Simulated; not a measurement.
CaCl$_{2}$: course of a relaxation

Level of theory: DFT r2SCAN, scalar-relativistic, plane waves, PAW. (500 eV cutoff, 4×4×6 k-mesh, Gaussian smearing of 0.02 eV, no spin polarisation)

What was changed: biaxial strain in the a-b plane, c and atoms relaxed: +2.0 %.

Command:

```bash
dft run input.yaml --threads 1 --pin off --max-ram 2560MiB --backend cpu --events-out ev --progress --plain --runs-dir out
```

Input:

```yaml
crystal:
  lattice:
    - [6.3760363017, 0.0, 0.0]
    - [0.0, 6.6197309286, 0.0]
    - [0.0, 0.0, 4.1029462025]
  atoms:
    - { symbol: Ca, position: [0.0, 0.0, 0.0] }
    - { symbol: Ca, position: [0.5, 0.5, 0.5] }
    - { symbol: Cl, position: [0.2782011117, 0.3257037046, 0.0] }
    - { symbol: Cl, position: [0.7217988883, 0.6742962954, 0.0] }
    - { symbol: Cl, position: [0.7782011117, 0.1742962954, 0.5] }
    - { symbol: Cl, position: [0.2217988883, 0.8257037046, 0.5] }
basis:
  ecutwfc: 500
kpoints:
  mp_grid: { grid: [4, 4, 6] }
hamiltonian:
  xc: r2scan
scf:
  occupations: { method: gaussian, width: 0.02 }
output:
  forces: true
  stress: true
  eigenvalues: true
relax:
  adjacent_minimum: "off"
  f_tol: 0.008
  max_steps: 40
  cell: { stress_tol: 0.015, fix: [a, b, gamma] }
```

F is the free energy. Steps run on the plane waves of an earlier cell, but the last one, and at times one on the way, on a freshly chosen basis, so a repeated geometry can differ a little in energy. The held parts of the cell keep their stress, so P needn't end at zero.

Steps:

| step | F − F(1) (eV) | largest force component (eV/Å) | V (Å³/atom) | P (GPa) |
| --- | --- | --- | --- | --- |
| 1 | 0.0000 | 0.016 | 28.863 | -0.69 |
| 2 | -0.0005 | 0.006 | 28.817 | -0.62 |
| 3 | -0.0012 | 0.002 | 28.853 | -0.58 |
| 4 | -0.0012 | 0.001 | 28.870 | -0.58 |
| 5 | -0.0013 | 0.001 | 28.870 | -0.58 |

Relaxed structure:

```
CELL_PARAMETERS angstrom
6.37604 0.00000 0.00000
0.00000 6.61973 0.00000
0.00000 0.00000 4.10399
ATOMIC_POSITIONS crystal
Ca 0.00000 0.00000 0.00000
Ca 0.50000 0.50000 0.50000
Cl 0.28466 0.31877 0.00000
Cl 0.71534 0.68123 0.00000
Cl 0.78466 0.18123 0.50000
Cl 0.21534 0.81877 0.50000
```

Symmetry: Pnnm, No. 58, orthorhombic system. The conventional cell has a = 6.376 Å, b = 6.620 Å, c = 4.104 Å, α = 90.00°, β = 90.00°, γ = 90.00°. Ca (site symmetry 2/m) is surrounded by 6 Cl at 2.75 to 2.78 Å. Cl (site symmetry m) is surrounded by 3 Ca at 2.75 to 2.78 Å.

The run converged. It took 93 s on 1 thread of Arm Neoverse V2 (shared host), peak memory 0.78 GiB.